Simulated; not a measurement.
# Structure relaxation of SrZn₂As₂

The calculation used DFT PBE, scalar-relativistic, plane waves, PAW. Cutoff 420 eV, Γ-centred k mesh, Gaussian smearing, no spin polarisation in the final step.

The start is a database structure of SrZn₂As₂, space group P-3m1 (No. 164).

```xyz
5
Lattice="4.2159 0.0000 0.0000 -2.1079 3.6511 0.0000 0.0000 0.0000 7.2710" Properties=species:S:1:pos:R:3 pbc="T T T"
Sr    0.0000    0.0000    0.0000
Zn    2.1079    1.2170    2.6998
Zn    0.0000    2.4340    4.5712
As    2.1079    1.2170    5.2925
As    0.0000    2.4340    1.9785
```

Steps on the 12×12×6 mesh (5 atoms). 3 of 6 steps are shown, and the free energy counts from the last. Trial steps that were taken back and renewals of the plane-wave basis can be among the rows.

| step | ΔF (meV/atom) | V (Å³/atom) | P (GPa) | largest force component (eV/Å) |
| --- | --- | --- | --- | --- |
| 1 | 3.0 | 22.38 | 1.55 | 0.149 |
| 2 | 0.2 | 22.92 | 0.09 | 0.045 |
| 6 | 0.0 | 22.93 | 0.02 | 0.002 |

A final relaxation ran on a 12×12×6 mesh. The relaxed crystal, P-3m1 (No. 164):

```
Sr Zn As
1.0
     4.25571    0.00000    0.00000
    -2.12786    3.68556    0.00000
     0.00000    0.00000    7.30897
Sr Zn As
1 2 2
Cartesian
  0.0000 0.0000 0.0000
  2.1279 1.2285 2.7074
  0.0000 2.4570 4.6016
  2.1279 1.2285 5.3305
  0.0000 2.4570 1.9785
```

| Item | Value |
| --- | --- |
| Volume per atom | 22.93 Å³ |
| Density | 5.33 g/cm³ |
| Energy over the elements | -0.670 eV/atom |
| Gap on the 12×12×6 mesh | 0.26 eV |

Formation energies are uncorrected and refer to the elements' standard structures at the same level.

The final run used a 12×12×6 mesh on its 5-atom cell and 0.02 eV smearing.

Symmetry constrained the relaxation, so the result can be a saddle point.

Cost: 2 runs of about 2.6 core-minutes in all, on Arm Neoverse V2 (shared hosts).